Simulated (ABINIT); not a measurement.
Input of an ABINIT 10.8.3 (patched build) run:

File run.abi:

```
# Pseudopotentials
pp_dirpath "./"
pseudos "Ta.upf, Ru.upf"

# Structure
acell 3.053 3.053 3.389 Angstrom
rprim
     1.0000000000     0.0000000000     0.0000000000
     0.0000000000     1.0000000000     0.0000000000
     0.0000000000     0.0000000000     1.0000000000
ntypat 2
znucl 73 44
natom 2
typat 1 2
xred
     0.5000000000     0.5000000000     0.5000000000
     0.0000000000     0.0000000000     0.0000000000

# Plane-wave basis
ecut 38.0

# k points
kptopt 1
ngkpt 7 7 6
nshiftk 1
shiftk 0.0 0.0 0.0

# Exchange and correlation
ixc -116133

# Bands and occupations
nband 19
occopt 3
tsmear 0.00183747

# SCF cycle
nstep 100
tolvrs 1.0e-10

# Output
iomode 3
prtwf 0
prteig 0
prtebands 0
enunit 2
prtden 1
prtvha 1
prtvclmb 1
prtpot 1
prtelf 1
```

Potentials or basis: PseudoDojo NC SR PBEsol v0.4.1 standard.

Run with:

```sh
$ abinit run.abi > log 2>&1
```

**Question.** Predict the band gap on the k mesh.

**Answer.** None (metal or under the smearing width).

**Question.** Predict the pressure.

**Answer.** -6.0 GPa.

Stress tensor (GPa, compression positive):
```
-5.39  0.00  0.00
 0.00 -5.39  0.00
 0.00  0.00 -7.11
```

The run has no spin-orbit coupling, so splittings on Ta are missing.

Cost: a run of the PBEsol single point behind this (2 atoms in its input) took 64 s of wall time on one thread of Arm Neoverse V1. The host was shared with other jobs, which can slow a run.
